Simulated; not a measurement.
# MnSe (Fm-3m): moments, gap and shell filling against U

Geometry: a structure as deposited in COD (the entry's cell lengths or inner coordinates differ somewhat from later room-temperature determinations); nothing is relaxed.

The runs share PBE, 11×11×11 k mesh, Fermi–Dirac smearing of 0.03 eV. PAW means the program on its default frozen-core files; LAPW is all-electron LAPW. Site moments are integrated in spheres about the atoms, whose radii differ between the methods.

The first input and its command:

```yaml
crystal:
  lattice:
    - [0.0, 2.72, 2.72]
    - [2.72, 0.0, 2.72]
    - [2.72, 2.72, 0.0]
  atoms:
    - { symbol: Mn, position: [0.0, 0.0, 0.0], spin: 4.0 }
    - { symbol: Se, position: [0.5, 0.5, 0.5] }
magnetization:
  spin_polarized: true
kpoints:
  mp_grid: { grid: [11, 11, 11] }
scf:
  occupations: { method: fermi_dirac, width: 0.03 }
hamiltonian:
  xc: pbe
  pseudopotentials: { kind: paw }
output:
  forces: true
  stress: true
  eigenvalues: true
  hubbard: { sites: [{ species: Mn, l: d }] }
  populations: true
  write_density: true
  write_potential: true
  elf: true
  volumetric_format: npy
```

Command: `dft run input.yaml --threads 1 --pin off --max-ram 3072MiB --backend cpu --events-out ev --progress --plain --runs-dir out`

The input for «U = 1.5 eV on Mn d» by LAPW differs from it in these lines, output keys apart:

```diff
-  pseudopotentials: { kind: paw }
+  pseudopotentials: { kind: all_electron, lapw: { basis_error: 0.0005 } }
+  hubbard: { sites: [{ species: Mn, l: d, u_eff: 1.5 }] }
```

U is Dudarev's effective value on Löwdin-orthogonalised free-atom orbitals with fully localised double counting, unless a row says otherwise (a row with U and J takes Liechtenstein's form); the search for lower states is left at its default. Gaps are Kohn–Sham gaps on the k mesh over both spins.

Without U, PAW counts the shell on its file's own orbitals, so that entry can be offset from the others.

```csv
run,largest site moment PAW (μB),largest site moment LAPW (μB),gap PAW (eV),gap LAPW (eV),Mn d electrons PAW,electrons LAPW,P PAW (GPa),P LAPW (GPa)
no U,4.29,4.43,metal,metal,5.46,5.44,-1.1,-1.1
U = 1.5 eV on Mn d,4.46,4.61,metal,metal,5.34,5.34,2.5,2.5
U = 3 eV on Mn d,4.53,4.68,0.25,0.25,5.28,5.28,4.2,4.2
U = 4.5 eV on Mn d,4.58,4.72,0.32,0.32,5.24,5.24,5.5,5.5
U = 7 eV on Mn d,4.64,4.78,0.39,0.39,5.18,5.18,7.4,7.4
```

Q: How does the PAW gap respond to U?

A: It is closed up to U = 1.5 eV and open from 3 eV. From U = 3 to 7 eV it goes from 0.25 to 0.39 eV, a mean slope of 0.04, by way of 0.25, 0.32, 0.39 eV. A slope near one would mean that both band edges belong to the corrected shell, and a slope near zero that neither does.

Q: Give the eigenvalues of the occupation matrix of Mn1 d for «U = 1.5 eV on Mn d» by LAPW.

A: Majority spin: 0.99, 0.99, 1.00, 1.00, 1.00. Minority spin: 0.04, 0.04, 0.04, 0.13, 0.13.

These are results for the start and cell typed. The real compound can order otherwise, in a larger cell, or not at all, since semilocal functionals at zero temperature often overstate magnetism.

Timing: 10 timed runs behind this (inputs of 2 atoms) needed 9.6 to 45 s of wall time each (median 26 s), on one thread of Arm Neoverse V1. The hosts were shared, and the program was a development build.
